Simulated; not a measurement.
**Formation energy of RuSb2**

Level of theory: DFT, r²SCAN, scalar-relativistic, no spin polarisation; plane waves to 500 eV with PAW datasets, Γ-centred 6×4×10 mesh, 0.05 eV Gaussian smearing; PAW files: the program's generated set soft_2.

The chain of runs began from a cell as deposited in COD, expanded in volume.

The structure is orthorhombic, space group Pnnm (No. 58). Conventional cell: a = 5.979 Å, b = 6.714 Å, c = 3.214 Å, α = 90.00°, β = 90.00°, γ = 90.00°. Sb (site symmetry m) is surrounded by 3 Ru at 2.64 to 2.66 Å and 1 Sb at 2.89 Å. Around Ru (site symmetry 2/m) lie 6 Sb at 2.64 to 2.66 Å. (Shells end 15 % past the nearest neighbour.)

The elements were computed in their standard states with the same datasets, cutoff and functional. Total energies depend on the potentials used, so only differences within one code and one set of settings carry meaning.

Energy of the relaxed cell (6 atoms, smearing extrapolated to zero): -37779.624 eV. Elements, in eV/atom: Sb -6499.126, Ru -5890.705.

Question: What is the formation energy?

Answer: [-37779.624 − (4 × -6499.126 + 2 × -5890.705)] / 6 = -0.29 eV/atom, or -28 kJ per mole of atoms.

The value is for 0 K, without zero-point energy. A negative value shows stability against the elements alone, not against other compounds or structures.

Scalar-relativistic only: spin–orbit splittings of the heavy atoms' levels are missing. Spin–orbit coupling shifts the heavy anion's p levels by more than this gap and may close it.

The r2SCAN single point behind this (6 atoms in its input) took 70 s (wall time) on 4 threads of Arm Neoverse V2, with a peak memory of 1.5 GiB. Launch command: `dft run input.yaml --threads 4 --pin off --max-ram 7168MiB --backend cpu --events-out ev --progress --plain --runs-dir out`. The host was shared, and the program was a development build.
